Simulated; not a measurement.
Here is a calculation.

The input input.yaml:

```yaml
crystal:
  lattice:
    - [-2.5065, 2.5065, 2.5065]
    - [2.5065, -2.5065, 2.5065]
    - [2.5065, 2.5065, -2.5065]
  atoms:
    - { symbol: Ba, position: [0.0, 0.0, 0.0] }
hamiltonian:
  xc: pbesol
  pseudopotentials: { kind: paw }
kpoints:
  mp_grid: { grid: [8, 8, 8] }
scf:
  occupations: { method: fermi_dirac, width: 0.05 }
output:
  forces: true
  stress: true
  eigenvalues: true
relax:
  f_tol: 0.01
  max_steps: 40
  cell: { stress_tol: 0.05, p_target: 10.0 }
```

Potentials or basis: built-in PAW.

Command:

```bash
$ dft run input.yaml --threads 2 --pin off --max-ram 5632MiB --backend cpu --events-out ev --progress --plain --runs-dir out
```

(1) Predict the space group after relaxing (to 0.05 Å).

(2) Estimate the relaxed volume.

(3) What does it give for the relaxed cell?

## Answers

(1) Im-3m (No. 229).

(2) 33.85 Å³/atom.

(3) a = 3.530 Å, b = 3.530 Å, c = 3.530 Å, α = 109.47°, β = 109.47°, γ = 109.47°.

Caveat: the volume moved by over 15 %; the PAW data sets come from PBE, with cores solved anew for the run's functional, which leaves a small shift of forces and pressure.

The PBEsol cell relaxation behind this needed 4.6 s on 2 threads of Arm Neoverse V2, with a peak memory of 0.31 GiB. The host was shared, and the program was a development build.
